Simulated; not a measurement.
Crystal: MnRh.

```
Rh Mn
1.0
     2.77893    0.00000    0.00000
     0.00000    2.77893    0.00000
     0.00000    0.00000    3.56000
Rh Mn
1 1
Cartesian
  1.3895 1.3895 1.7800
  0.0000 0.0000 0.0000
```

Program: an electronic-structure code. Alike in all runs: potentials or basis built-in PAW; spin collinear, ferromagnetic start; cell as given; k mesh 5 × 5 × 4; smearing fermi-dirac 0.05 eV; the mesh is coarse, so values aren't converged. Hardware: 1 × NVIDIA H100 80GB HBM3 with 2 threads of AMD EPYC 7R13 Processor (Zen 3), with other jobs on the host.

Order these runs on this cell by their wall time, lowest first.
A. task single point; level HF; cutoff (eV) 420
B. task single point; level r2SCANh; cutoff (eV) 500
C. task band structure; level HSE03; cutoff (eV) 420; points for each segment of the path 4

B (30 s), C (79 s), A (230 s).

Caveats: all runs use coarse meshes; the magnetic or orbital state may not be the lowest.
